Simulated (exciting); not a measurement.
# SmS (Fm-3m) in exciting: reference runs

How does SmS come out in PBEsol? The cell is run as given.

All numbers are computed with exciting sodium; they aren't measurements. Logs are shortened: lines on timing, memory, paths and dates and some standing lists are left out, and cuts for length are marked.

## Step 1: The crystal as given

It takes space group Fm-3m (No. 225, cubic). The conventional cell has a = 5.880 Å, b = 5.880 Å, c = 5.880 Å, α = 90.00°, β = 90.00°, γ = 90.00°. Sm (site symmetry m-3m) has 6 S at 2.94 Å as nearest neighbours. S (site symmetry m-3m) is surrounded by 6 Sm at 2.94 Å.

## Step 2: Single point, PBEsol, collinear spin, ferromagnetic start

Contents of input.xml:

```xml
<input>
  <title>SmS</title>
  <structure speciespath="./" tshift="false">
    <crystal scale="1">
      <basevect>0.000000000000 5.555794806400 5.555794806400</basevect>
      <basevect>5.555794806400 0.000000000000 5.555794806400</basevect>
      <basevect>5.555794806400 5.555794806400 0.000000000000</basevect>
    </crystal>
    <species speciesfile="Sm.xml" rmt="2.3">
      <atom coord="0.500000000000 0.500000000000 0.500000000000" bfcmt="0 0 -8"/>
    </species>
    <species speciesfile="S.xml" rmt="1.9">
      <atom coord="0.000000000000 0.000000000000 0.000000000000" bfcmt="0 0 0"/>
    </species>
  </structure>
  <groundstate do="fromscratch" ngridk="8 8 8" rgkmax="7.8" gmaxvr="14" lmaxapw="10" lmaxmat="10" lmaxvr="8" xctype="GGA_PBE_SOL" stype="Fermi Dirac" swidth="0.00183747" nempty="26" ValenceRelativity="iora*" epsengy="1e-05" epspot="1e-05" maxscl="90" tforce="true" outputlevel="normal">
    <spin reducebf="0.5"/>
  </groundstate>
</input>
```

Potentials or basis: all-electron LAPW+lo, shipped species files, valence relativity iora*.

The run is started by

```bash
OMP_NUM_THREADS=1 exciting_smp
```

INFO.OUT:

```text
================================================================================
EXCITING SODIUM started
[... 10 lines left out ...]

 Lattice vectors (cartesian) :
      0.0000000000      5.5557948064      5.5557948064
      5.5557948064      0.0000000000      5.5557948064
      5.5557948064      5.5557948064      0.0000000000

 Reciprocal lattice vectors (cartesian) :
     -0.5654623259      0.5654623259      0.5654623259
      0.5654623259     -0.5654623259      0.5654623259
      0.5654623259      0.5654623259     -0.5654623259

 Unit cell volume                           :     342.9798357407
 Brillouin zone volume                      :       0.7232209815

 Species :    1 (Sm)
     parameters loaded from                 :    Sm.xml
     name                                   :    samarium
     nuclear charge                         :     -62.00000000
     electronic charge                      :      62.00000000
     atomic mass                            :  274089.51260000
     muffin-tin radius                      :       2.30000000
     # of radial points in muffin-tin       :     450

     atomic positions (lattice) :
       1 :   0.50000000  0.50000000  0.50000000

     magnetic fields (cartesian) :
       1 :   0.00000000  0.00000000 -8.00000000

 Species :    2 (S)
     parameters loaded from                 :    S.xml
     name                                   :    sulphur
     nuclear charge                         :     -16.00000000
     electronic charge                      :      16.00000000
     atomic mass                            :   58452.74216000
     muffin-tin radius                      :       1.90000000
     # of radial points in muffin-tin       :     300

     atomic positions (lattice) :
       1 :   0.00000000  0.00000000  0.00000000

     magnetic fields (cartesian) :
       1 :   0.00000000  0.00000000  0.00000000

 Total number of atoms per unit cell        :       2

 Spin treatment                             :    spin-polarised
 Global magnetic field (cartesian) :        0.00000000   0.00000000   0.00000000
 collinear magnetisation in z-direction

 Number of Bravais lattice symmetries       :      48
 Number of crystal symmetries               :      48

 k-point grid                               :       8    8    8
 Total number of k-points                   :      29
 k-point set is reduced with crystal symmetries

 R^MT_min * |G+k|_max (rgkmax)              :       7.80000000
 Species with R^MT_min                      :       2 (S)
 Maximum |G+k| for APW functions            :       4.10526316
 Maximum |G| for potential and density      :      14.00000000

 G-vector grid sizes                        :      36    36    36
 Total number of G-vectors                  :   16049

 Maximum angular momentum used for
     APW functions                          :      10
     computing H and O matrix elements      :      10
     potential and density                  :       8
     inner part of muffin-tin               :       2

 Total nuclear charge                       :     -78.00000000
 Total electronic charge                    :      78.00000000
 Total core charge                          :      56.00000000
 Total valence charge                       :      22.00000000

 Number of empty states                     :      26
 Total number of valence states             :      76

 Maximum Hamiltonian size                   :     439
 Maximum number of plane-waves              :     415
 Total number of local-orbitals             :      24

 Exchange-correlation type                  :      22
     PBEsol, Phys. Rev. Lett. 100, 136406 (2008)
     Generalised gradient approximation (GGA)

 Smearing scheme                            :    Fermi-Dirac
 Smearing width                             :       0.00183747

 Using multisecant Broyden potential mixing
[... 16 lines left out ...]
+ SCF iteration number :    1                                                  +
++++++++++++++++++++++++++++++++++++++++++++++++++++++++++++++++++++++++++++++++
 Total energy                               :    -10706.23576027
 _______________________________________________________________
 Fermi energy                               :         0.38380526
 Kinetic energy                             :     11786.95297175
 Coulomb energy                             :    -22238.60634382
 Exchange energy                            :      -249.94365483
 Correlation energy                         :        -4.63873336
 No external B-field energy in total energy

 DOS at Fermi energy (states/Ha/cell)       :       346.65153120

 Electron charges :
     core                                   :        56.00000000
     core leakage                           :         0.00113490
     valence                                :        22.00000000
     interstitial                           :         7.17236077
     charge in muffin-tin spheres :
                  atom     1    Sm          :        56.80276534
                  atom     2     S          :        14.02487390
     total charge in muffin-tins            :        70.82763923
     total charge                           :        78.00000000

 Moments :
     interstitial                           :         0.40746710
     moment in muffin-tin spheres :
                  atom     1    Sm          :         2.91584479
                  atom     2     S          :         0.00566926
     total moment in muffin-tins            :         2.92151404
     total moment                           :         3.32898115
[... 319 lines left out ...]
 Electron charges :
     core                                   :        56.00000000
     core leakage                           :         0.00109916
     valence                                :        22.00000000
     interstitial                           :         5.45116964
     charge in muffin-tin spheres :
                  atom     1    Sm          :        58.98936610
                  atom     2     S          :        13.55946426
     total charge in muffin-tins            :        72.54883036
     total charge                           :        78.00000000

 Moments :
     interstitial                           :         0.42582606
     moment in muffin-tin spheres :
                  atom     1    Sm          :         5.60717007
                  atom     2     S          :        -0.07144748
     total moment in muffin-tins            :         5.53572259
     total moment                           :         5.96154865

 RMS change in effective potential (target) :  0.432068E-03  ( 0.100000E-04)
 Absolute change in total energy   (target) :  0.770860      ( 0.100000E-04)
 Charge distance                   (target) :  0.339832E-03  ( 0.100000E-04)
 Abs. change in max-nonIBS-force   (target) :   0.00000      ( 0.500000E-04)

++++++++++++++++++++++++++++++++++++++++++++++++++++++++++++++++++++++++++++++++
[... 25 further cycles ...]
+ SCF iteration number :   36                                                  +
++++++++++++++++++++++++++++++++++++++++++++++++++++++++++++++++++++++++++++++++
 Total energy                               :    -10829.82508329
 _______________________________________________________________
 Fermi energy                               :         0.29474387
 Kinetic energy                             :     11709.61164747
 Coulomb energy                             :    -22281.41621473
 Exchange energy                            :      -253.35287948
 Correlation energy                         :        -4.66763655
 No external B-field energy in total energy

 DOS at Fermi energy (states/Ha/cell)       :       294.22768865

 Electron charges :
     core                                   :        56.00000000
     core leakage                           :         0.00109922
     valence                                :        22.00000000
     interstitial                           :         5.45077137
     charge in muffin-tin spheres :
                  atom     1    Sm          :        58.99123811
                  atom     2     S          :        13.55799052
     total charge in muffin-tins            :        72.54922863
     total charge                           :        78.00000000

 Moments :
     interstitial                           :         0.42487646
     moment in muffin-tin spheres :
                  atom     1    Sm          :         5.60894716
                  atom     2     S          :        -0.07171339
     total moment in muffin-tins            :         5.53723377
     total moment                           :         5.96211023
[... 324 lines left out ...]
 Electron charges :
     core                                   :        56.00000000
     core leakage                           :         0.00109922
     valence                                :        22.00000000
     interstitial                           :         5.45077075
     charge in muffin-tin spheres :
                  atom     1    Sm          :        58.99123880
                  atom     2     S          :        13.55799045
     total charge in muffin-tins            :        72.54922925
     total charge                           :        78.00000000

 Moments :
     interstitial                           :         0.42487646
     moment in muffin-tin spheres :
                  atom     1    Sm          :         5.60894797
                  atom     2     S          :        -0.07171339
     total moment in muffin-tins            :         5.53723458
     total moment                           :         5.96211104

 RMS change in effective potential (target) :  0.549000E-07  ( 0.100000E-04)
 Absolute change in total energy   (target) :  0.151030E-05  ( 0.100000E-04)
 Charge distance                   (target) :  0.819597E-09  ( 0.100000E-04)
 Abs. change in max-nonIBS-force   (target) :   0.00000      ( 0.500000E-04)

++++++++++++++++++++++++++++++++++++++++++++++++++++++++++++++++++++++++++++++++
| Convergency criteria checked for the last 2 iterations                       +
| Convergence targets achieved. Performing final SCF iteration                 +
++++++++++++++++++++++++++++++++++++++++++++++++++++++++++++++++++++++++++++++++
 Total energy                               :    -10829.82512647
 _______________________________________________________________
 Fermi energy                               :         0.29474387
 Kinetic energy                             :     11709.61161995
 Coulomb energy                             :    -22281.41622912
 Exchange energy                            :      -253.35288075
 Correlation energy                         :        -4.66763656
 No external B-field energy in total energy

 DOS at Fermi energy (states/Ha/cell)       :       294.22753107

 Electron charges :
     core                                   :        56.00000000
     core leakage                           :         0.00109922
     valence                                :        22.00000000
     interstitial                           :         5.45077066
     charge in muffin-tin spheres :
                  atom     1    Sm          :        58.99123889
                  atom     2     S          :        13.55799044
     total charge in muffin-tins            :        72.54922934
     total charge                           :        78.00000000

 Moments :
     interstitial                           :         0.42487647
     moment in muffin-tin spheres :
                  atom     1    Sm          :         5.60894808
                  atom     2     S          :        -0.07171339
     total moment in muffin-tins            :         5.53723469
     total moment                           :         5.96211116

++++++++++++++++++++++++++++++++++++++++++++++++++++++++++++++++++++++++++++++++
+ Self-consistent loop stopped                                                 +
++++++++++++++++++++++++++++++++++++++++++++++++++++++++++++++++++++++++++++++++
 STATE.OUT is written

--------------------------------------------------------------------------------
- Writing atomic positions and forces                                          -
--------------------------------------------------------------------------------

 Atomic positions (lattice) :
 atom     1  Sm  :     0.50000000    0.50000000    0.50000000
 atom     2   S  :     0.00000000    0.00000000    0.00000000

 Total atomic forces including IBS (cartesian) :
 atom     1  Sm  :     0.00000000   -0.00000000   -0.00000000
 atom     2   S  :    -0.00000000    0.00000000    0.00000000

 Atomic force components including IBS (cartesian) :
 atom     1  Sm  :    -0.00000000    0.00000000    0.00000000   HF force
                 :    -0.00000000   -0.00000000    0.00000000   core correction
                 :    -0.00000000   -0.00000000    0.00000000   IBS correction
 atom     2   S  :     0.00000000   -0.00000000   -0.00000000   HF force
                 :     0.00000000    0.00000000   -0.00000000   core correction
                 :     0.00000000    0.00000000   -0.00000000   IBS correction

********************************************************************************
* Groundstate module stopped                                                   *
********************************************************************************

--------------------------------------------------------------------------------
- CAUTION! Warnings have been written in file WARNING.OUT !                    -
--------------------------------------------------------------------------------
================================================================================
| EXCITING SODIUM stopped                                                      =
================================================================================
```

It took 8 min on 1 thread of AMD EPYC 7R43 (Zen 3), shared host; peak memory 0.19 GiB.

What came out:

```
Free energy                                       : -294694.6411 eV
Band gap on the k mesh                            : none (metal or under the smearing width)
Net moment                                        : 5.96 μB per cell
Site moments                                      : Sm +5.61; S -0.07 μB
All electrons inside the program's atomic spheres : Sm 58.99; S 13.56 (radii Sm 2.3, S 1.9 bohr)
```

Caveat: the magnetic or orbital state may not be the lowest; the log's total energy holds no entropy term; the free energy is that total less TS from the occupations; spin-orbit coupling is left out, which moves the levels of the heavy elements; without U or exact exchange the f levels are misplaced, which can close gaps and shift moments and volumes.
